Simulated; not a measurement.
Crystal: NbW.

```
CELL_PARAMETERS angstrom
1.61743 -2.27363 0.00000
1.61743 2.27363 0.00000
0.00000 0.00000 4.59849
ATOMIC_POSITIONS crystal
W 0.50000 0.50000 0.50000
Nb 0.00000 0.00000 0.00000
```

The cell comes from a database or a generator and needn't be the stable form of this composition.

* Program: an electronic-structure code
* Task: relaxation of cell and atoms
* Functional: HSE03
* Potentials or basis: built-in PAW
* Cutoff: 420 eV (not typed: the program's choice for these potentials)
* k mesh: 5 × 5 × 3
* Occupations: fermi-dirac, width 0.05 eV
* Spin: no spin polarisation

At the start: volume 16.91 Å³/atom.

Question: Where does the relaxation end?

Answer: It ends after 6 steps and the volume is 16.60 Å³/atom (-1.8 %); space group Cmmm (No. 65, to 0.05 Å).

The path:
| step | energy change (eV) | largest force (eV/Å) | volume (Å³) |
| --- | --- | --- | --- |
| 1 | 0.0000 | 0.0000 | 33.82 |
| 2 | -0.0118 | 0.0000 | 33.25 |
| 3 | -0.0125 | 0.0000 | 33.16 |
| 4 | -0.0126 | 0.0000 | 33.19 |
| 5 | -0.0127 | 0.0000 | 33.21 |
| 6 | -0.0124 | 0.0000 | 33.21 |

Final structure:
```cif
data_structure
_symmetry_space_group_name_H-M 'P 1'
_symmetry_Int_Tables_number 1
_cell_length_a 2.7577
_cell_length_b 2.7577
_cell_length_c 4.6050
_cell_angle_alpha 90.000
_cell_angle_beta 90.000
_cell_angle_gamma 108.514
_cell_volume 33.21
loop_
_atom_site_label
_atom_site_type_symbol
_atom_site_fract_x
_atom_site_fract_y
_atom_site_fract_z
_atom_site_occupancy
W1 W 0.50000 0.50000 0.50000 1
Nb1 Nb 0.00000 0.00000 0.00000 1
```

Caveat: the k mesh is coarse (spacing up to 0.48 Å⁻¹), so the values aren't converged, least of all with exact exchange; the plane-wave basis is chosen anew once the cell has moved, so the energies of steps on either side of that aren't comparable; the PAW data sets come from PBE, with cores solved anew for the run's functional, which leaves a small shift of forces and pressure.

Run time: the HSE03 cell relaxation behind this (2 atoms in its input) took 97 s (wall time) on one NVIDIA H100 GPU, with 2 threads of AMD EPYC 7R13 (Zen 3). The host was shared with other jobs. The program was a development build.
